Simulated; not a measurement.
Input, command and steps of a relaxation.

```yaml
crystal:
  lattice:
    - [8.4009209158, 0.0, 0.0]
    - [0.0, 4.4602649357, 2.53554629]
    - [0.0, -4.4602649357, 2.53554629]
  atoms:
    - { symbol: Si, position: [0.9374243244, 0.6695163026, 0.339465826] }
    - { symbol: Si, position: [0.4374243244, 0.339465826, 0.6695163026] }
    - { symbol: Si, position: [0.5625756756, 0.6695163026, 0.339465826] }
    - { symbol: Si, position: [0.0625756756, 0.339465826, 0.6695163026] }
    - { symbol: O, position: [0.0, 0.5910578075, 0.5910578075] }
    - { symbol: O, position: [0.5377515923, 0.0288608584, 0.469326375] }
    - { symbol: O, position: [0.25, 0.2693652181, 0.5881854331] }
    - { symbol: O, position: [0.4622484077, 0.469326375, 0.0288608584] }
    - { symbol: O, position: [0.75, 0.5881854331, 0.2693652181] }
    - { symbol: O, position: [0.0377515923, 0.469326375, 0.0288608584] }
    - { symbol: O, position: [0.5, 0.5910578075, 0.5910578075] }
    - { symbol: O, position: [0.9622484077, 0.0288608584, 0.469326375] }
basis:
  ecutwfc: 420
kpoints:
  mp_grid: { grid: [4, 6, 6] }
hamiltonian:
  xc: lda
scf:
  occupations: { method: gaussian, width: 0.02 }
output:
  forces: true
  stress: true
  eigenvalues: true
  write_density: true
  write_potential: true
  elf: true
  volumetric_format: npy
relax:
  adjacent_minimum: "off"
  f_tol: 0.01
  max_steps: 30
  cell: { stress_tol: 0.1, fix: [volume] }
```

```bash
dft run input.yaml --threads 2 --pin off --max-ram 5120MiB --backend cpu --events-out ev --progress --plain --runs-dir out
```

All numbers below come from DFT LDA, scalar-relativistic, plane waves, PAW.

The volume is held at 1.06 times that of the relaxed cell.

Of 5 frames 4 are shown, positions in Å and forces in eV/Å; the SCF threshold varies from step to step. Steps run on the plane waves of an earlier cell, with a Pulay correction in the pressure. The basis is chosen afresh for the last frame, the zero of the energies, and at times for earlier ones too; energy and pressure step there, also at an unchanged geometry.

```xyz
12
Lattice="8.4009 0.0000 0.0000 0.0000 4.4603 2.5355 0.0000 -4.4603 2.5355" Properties=species:S:1:pos:R:3:forces:R:3 pbc="T T T" step=1 free_energy_over_end_meV_per_atom=5.50 pressure_GPa=-4.98
Si    7.8752    1.4721    2.5583    0.0007    0.0052   -0.0025
Si    3.6748   -1.4721    2.5583    0.0007   -0.0052   -0.0025
Si    4.7262    1.4721    2.5583   -0.0007    0.0052   -0.0025
Si    0.5257   -1.4721    2.5583   -0.0007   -0.0052   -0.0025
O     0.0000    0.0000    2.9973    0.0000    0.0000   -0.2792
O     4.5176   -1.9646    1.2632   -0.2009   -0.1677    0.0194
O     2.1002   -1.4220    2.1744    0.0000   -0.0403    0.2452
O     3.8833    1.9646    1.2632    0.2009    0.1677    0.0194
O     6.3007    1.4220    2.1744    0.0000    0.0403    0.2452
O     0.3171    1.9646    1.2632   -0.2009    0.1677    0.0194
O     4.2005    0.0000    2.9973    0.0000    0.0000   -0.2792
O     8.0838   -1.9646    1.2632    0.2009   -0.1677    0.0194
12
Lattice="8.3984 0.0000 0.0000 0.0000 4.4569 2.5382 0.0000 -4.4569 2.5382" Properties=species:S:1:pos:R:3:forces:R:3 pbc="T T T" step=2 free_energy_over_end_meV_per_atom=4.11 pressure_GPa=-4.47
Si    7.8730    1.4725    2.5610    0.0009   -0.0052   -0.0017
Si    3.6738   -1.4725    2.5610    0.0009    0.0052   -0.0017
Si    4.7246    1.4725    2.5610   -0.0009   -0.0052   -0.0017
Si    0.5254   -1.4725    2.5610   -0.0009    0.0052   -0.0017
O     0.0000    0.0000    2.9910    0.0000    0.0000   -0.2363
O     4.5098   -1.9680    1.2653   -0.1715   -0.1455    0.0148
O     2.0996   -1.4253    2.1846    0.0000   -0.0333    0.2101
O     3.8886    1.9680    1.2653    0.1715    0.1455    0.0148
O     6.2988    1.4253    2.1846    0.0000    0.0333    0.2101
O     0.3106    1.9680    1.2653   -0.1715    0.1455    0.0148
O     4.1992    0.0000    2.9910    0.0000    0.0000   -0.2363
O     8.0878   -1.9680    1.2653    0.1715   -0.1455    0.0148
12
Lattice="8.4024 0.0000 0.0000 0.0000 4.4583 2.5362 0.0000 -4.4583 2.5362" Properties=species:S:1:pos:R:3:forces:R:3 pbc="T T T" step=3 free_energy_over_end_meV_per_atom=0.24 pressure_GPa=-1.58
Si    7.8778    1.4734    2.5597   -0.1270    0.0146   -0.0855
Si    3.6767   -1.4734    2.5597   -0.1270   -0.0146   -0.0855
Si    4.7257    1.4734    2.5597    0.1270    0.0146   -0.0855
Si    0.5245   -1.4734    2.5597    0.1270   -0.0146   -0.0855
O     0.0000    0.0000    2.9368    0.0000    0.0000   -0.0370
O     4.4736   -2.0021    1.2669   -0.0347    0.0478    0.0752
O     2.1006   -1.4422    2.2280    0.0000    0.0352    0.0577
O     3.9288    2.0021    1.2669    0.0347   -0.0478    0.0752
O     6.3018    1.4422    2.2280    0.0000   -0.0352    0.0577
O     0.2724    2.0021    1.2669   -0.0347   -0.0478    0.0752
O     4.2012    0.0000    2.9368    0.0000    0.0000   -0.0370
O     8.1300   -2.0021    1.2669    0.0347    0.0478    0.0752
12
Lattice="8.3882 0.0000 0.0000 0.0000 4.4535 2.5433 0.0000 -4.4535 2.5433" Properties=species:S:1:pos:R:3:forces:R:3 pbc="T T T" step=5 free_energy_over_end_meV_per_atom=0.00 pressure_GPa=-1.16
Si    7.8637    1.4742    2.5661    0.0023    0.0009   -0.0027
Si    3.6697   -1.4742    2.5661    0.0023   -0.0009   -0.0027
Si    4.7185    1.4742    2.5661   -0.0023    0.0009   -0.0027
Si    0.5244   -1.4742    2.5661   -0.0023   -0.0009   -0.0027
O     0.0000    0.0000    2.9352    0.0000    0.0000   -0.0018
O     4.4605   -2.0032    1.2719    0.0007    0.0011    0.0017
O     2.0970   -1.4396    2.2424    0.0000    0.0016    0.0038
O     3.9276    2.0032    1.2719   -0.0007   -0.0011    0.0017
O     6.2911    1.4396    2.2424    0.0000   -0.0016    0.0038
O     0.2665    2.0032    1.2719    0.0007   -0.0011    0.0017
O     4.1941    0.0000    2.9352    0.0000    0.0000   -0.0018
O     8.1217   -2.0032    1.2719   -0.0007    0.0011    0.0017
```

It took 71 s on 2 threads of Arm Neoverse V2, with other jobs on the host, peak memory 0.53 GiB.